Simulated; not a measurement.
**A point defect in SiO2: B interstitial**

An exercise on one series of results from a longer session: the logs are not shown, and one member is left open.

Computed with an electronic-structure code (DFT PBE, scalar-relativistic, plane waves, PAW, unless a step's input says otherwise).

4 further runs of the same task are left out: 4 set aside as unsound or not needed. Runs told in other sessions of the task aren't counted.

## The structure to begin with

It takes space group I-42d (No. 122, tetragonal). The conventional cell has a = 5.026 Å, b = 5.026 Å, c = 7.372 Å, α = 90.00°, β = 90.00°, γ = 90.00°. Si (site symmetry -4) has 4 O at 1.63 Å in its first shell of neighbours. O (site symmetry 2) is surrounded by 2 Si at 1.63 Å.

As a file:

```xyz
6
Lattice="-2.5131 2.5131 3.6859 2.5131 -2.5131 3.6859 2.5131 2.5131 -3.6859" Properties=species:S:1:pos:R:3 pbc="T T T"
Si    0.0000    0.0000    0.0000
Si    0.0000    2.5131    1.8429
O     0.4648    1.2566    0.9215
O     1.2566    2.9780    2.7644
O    -1.2566    2.0483    2.7644
O    -0.4648    3.7697    0.9215
```

It goes back to an entry of the Materials Project, which need not be the stable form.

It is the result of an earlier relaxation at this level (volume 15.52 Å³/atom; gap on the mesh: 5.74 eV).

The host's static dielectric tensor, from an earlier linear-response run, has a mean of 3.95.

The perfect supercell (rows 0 -2 -2; -2 0 -2; 2 2 2 in vectors of this cell) was computed beforehand with the same settings: E(σ→0) = -28385.6730 eV for 48 atoms, gap 5.74 eV on its own mesh.

The first run:

The input, input.yaml:

```yaml
crystal:
  lattice:
    - [-10.0525946321, 0.0, 0.0]
    - [0.0, -10.0525946321, 0.0]
    - [5.0262973161, 5.0262973161, 7.3717411703]
  atoms:
    - { symbol: Si, position: [0.0, 0.5, 0.5] }
    - { symbol: Si, position: [0.5, 0.5, 0.5] }
    - { symbol: Si, position: [0.0, 0.0, 0.5] }
    - { symbol: Si, position: [0.0, 0.5, 0.0] }
    - { symbol: Si, position: [0.5, 0.0, 0.5] }
    - { symbol: Si, position: [0.5, 0.5, 0.0] }
    - { symbol: Si, position: [0.0, 0.0, 0.0] }
    - { symbol: Si, position: [0.5, 0.0, 0.0] }
    - { symbol: Si, position: [0.625, 0.375, 0.25] }
    - { symbol: Si, position: [0.125, 0.375, 0.25] }
    - { symbol: Si, position: [0.625, 0.875, 0.25] }
    - { symbol: Si, position: [0.625, 0.375, 0.75] }
    - { symbol: Si, position: [0.125, 0.875, 0.25] }
    - { symbol: Si, position: [0.125, 0.375, 0.75] }
    - { symbol: Si, position: [0.625, 0.875, 0.75] }
    - { symbol: Si, position: [0.125, 0.875, 0.75] }
    - { symbol: O, position: [0.5162606923, 0.4375, 0.125] }
    - { symbol: O, position: [0.0162606923, 0.4375, 0.125] }
    - { symbol: O, position: [0.5162606923, 0.9375, 0.125] }
    - { symbol: O, position: [0.5162606923, 0.4375, 0.625] }
    - { symbol: O, position: [0.0162606923, 0.9375, 0.125], spin: 0.25 }
    - { symbol: O, position: [0.0162606923, 0.4375, 0.625] }
    - { symbol: O, position: [0.5162606923, 0.9375, 0.625] }
    - { symbol: O, position: [0.0162606923, 0.9375, 0.625] }
    - { symbol: O, position: [0.5625, 0.3912606923, 0.375] }
    - { symbol: O, position: [0.0625, 0.3912606923, 0.375] }
    - { symbol: O, position: [0.5625, 0.8912606923, 0.375] }
    - { symbol: O, position: [0.5625, 0.3912606923, 0.875] }
    - { symbol: O, position: [0.0625, 0.8912606923, 0.375] }
    - { symbol: O, position: [0.0625, 0.3912606923, 0.875] }
    - { symbol: O, position: [0.5625, 0.8912606923, 0.875] }
    - { symbol: O, position: [0.0625, 0.8912606923, 0.875] }
    - { symbol: O, position: [0.8125, 0.4837393077, 0.375] }
    - { symbol: O, position: [0.3125, 0.4837393077, 0.375] }
    - { symbol: O, position: [0.8125, 0.9837393077, 0.375] }
    - { symbol: O, position: [0.8125, 0.4837393077, 0.875], spin: 0.25 }
    - { symbol: O, position: [0.3125, 0.9837393077, 0.375] }
    - { symbol: O, position: [0.3125, 0.4837393077, 0.875] }
    - { symbol: O, position: [0.8125, 0.9837393077, 0.875] }
    - { symbol: O, position: [0.3125, 0.9837393077, 0.875] }
    - { symbol: O, position: [0.6087393077, 0.1875, 0.125] }
    - { symbol: O, position: [0.1087393077, 0.1875, 0.125] }
    - { symbol: O, position: [0.6087393077, 0.6875, 0.125] }
    - { symbol: O, position: [0.6087393077, 0.1875, 0.625] }
    - { symbol: O, position: [0.1087393077, 0.6875, 0.125] }
    - { symbol: O, position: [0.1087393077, 0.1875, 0.625] }
    - { symbol: O, position: [0.6087393077, 0.6875, 0.625], spin: 0.25 }
    - { symbol: O, position: [0.1087393077, 0.6875, 0.625] }
    - { symbol: B, position: [0.8125, 0.7083333333, 0.875], spin: 0.25 }
  host:
    lattice:
      - [-2.513148658, 2.513148658, 3.6858705851]
      - [2.513148658, -2.513148658, 3.6858705851]
      - [2.513148658, 2.513148658, -3.6858705851]
    atoms:
      - { symbol: Si, position: [0.0, 0.0, 0.0] }
      - { symbol: Si, position: [0.75, 0.25, 0.5] }
      - { symbol: O, position: [0.375, 0.2174786153, 0.3424786153] }
      - { symbol: O, position: [0.9674786153, 0.625, 0.8424786153] }
      - { symbol: O, position: [0.7825213847, 0.125, 0.1575213847] }
      - { symbol: O, position: [0.875, 0.0325213847, 0.6575213847] }
basis:
  ecutwfc: 420
  xc_grid: 2
kpoints:
  mp_grid: { grid: [2, 2, 2], shift: [0.0, 0.0, 0.0] }
hamiltonian:
  xc: pbe
scf:
  occupations: { method: gaussian, width: 0.01 }
output:
  forces: true
  stress: false
  eigenvalues: true
  populations: true
  charged_corrections:
    defect_position: [0.8125, 0.70833333, 0.875]
    epsilon: [[3.8795, 0.0, 0.0], [0.0, 3.8795, 0.0], [0.0, 0.0, 4.0911]]
  write_density: true
  write_potential: true
  elf: true
  volumetric_format: npy
magnetization:
  spin_polarized: true
relax:
  adjacent_minimum: "off"
  f_tol: 0.025
  max_steps: 45
```

Started as:

```
$ dft run input.yaml --threads 4 --pin off --max-ram 10240MiB --backend cpu --events-out ev --progress --plain --runs-dir out
```

Steps of the session up to this table: Charge state 0; More of the same log: B interstitial, charge +0, atoms relaxed at the host's cell; Charge state +1; More of the same log: B interstitial, charge +1, atoms relaxed at the host's cell; Relaxing the defect, charge +2; Charge state +3.

One of the session's tables, all rows but one given; the rest of the session is left out.

It belongs to the step «Formation energy and levels». 

```
charge  E(defect cell) - E(host) (eV)  image and alignment correction (eV)  over the neutral state, Fermi level at the valence top (eV)  formation energy (eV)  largest move (Å)
    +3                       -161.402                                4.531                                                       -5.909                   0.64              1.11
    +2                              ?                                    ?                                                            ?                      ?                 ?
    +1                       -154.781                                0.614                                                       -4.268                   2.28              0.66
     0                       -149.368                                0.000                                                        0.000                   6.55              0.55
```

Q: Estimate the row for charge = +2 from the others.

Worked estimate for «E(defect cell) - E(host) (eV)». A straight line through the neighbours (3, -161.402) and (1, -154.781) gives -161.402 + (-154.781 + 161.402) × (2 − 3) / (1 − 3) = -158.091; a parabola fitted to 3 rows on both sides gives -158.792.

The run gave: E(defect cell) - E(host) (eV): -156.895; image and alignment correction (eV): 2.190; over the neutral state, Fermi level at the valence top (eV): -4.275; formation energy (eV): 2.27; largest move (Å): 0.71. In «E(defect cell) - E(host) (eV)» the line misses by -1.196 and the parabola by -1.897.

Atoms are taken from and returned to the elements' standard states: B -155.914 eV an atom at this level. Charged cells are corrected for image charges with the static dielectric tensor and aligned with the host's potential at far atoms (dft place-levels); the valence top of the host lies at 0.532 eV on the runs' scale, and no band-filling term is added.

Run times: 10 of the runs behind this took 2.3 s to 16 min of wall time each (median 44 s), on 4 threads of Arm Neoverse V1. Among them: PBE single point (48 atoms), 12 s; PBE cell relaxation (6 atoms), 15 s; PBE phonon run, 66 s; PBE relaxation (4 runs, 49 atoms), 3.5 to 16 min each. The times give a sense of scale, and aren't a controlled comparison. The machines were shared, so the times are rough. The program was a development build.
